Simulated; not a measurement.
The system is AgI.

```
I Ag
1.0
     0.00000    3.23650    3.23650
     3.23650    0.00000    3.23650
     3.23650    3.23650    0.00000
I Ag
1 1
Direct
  0.75000 0.75000 0.75000
  0.00000 0.00000 0.00000
```

Measurements of this composition are mostly on another form, of space group No. 229.

Base run:

```yaml
Program: an electronic-structure code
Functional: r2SCAN
Potentials_or_basis: all-electron LAPW, scalar-relativistic
Cutoff: 251 eV (chosen from the basis error)
Basis_error_allowed: 0.001 eV/atom
k_mesh: 7 × 7 × 7
Occupations: fermi-dirac, width 0.05 eV
Spin: no spin polarisation
```

Its results: band gap on the k mesh 1.83 eV, direct; pressure 1.6 GPa.

The run is repeated on the same cell with these changes: functional from r2SCAN to LDA. What comes out?

Band gap on the k mesh 1.05 eV, direct; pressure -2.1 GPa.

r2SCAN gives the wider gap, since meta-GGAs in the generalised Kohn-Sham scheme recover part of the derivative discontinuity.

Caveats: spin-orbit coupling is left out, which moves the levels of the heavy elements.

Wall time of the runs with 2 atoms in the input: LDA band structure, 19 s; r2SCAN band structure, 25 s. They ran on one thread of Intel Xeon at 2.7 GHz. This isn't a like-for-like benchmark. The hosts were shared with other jobs. The program was a development build.
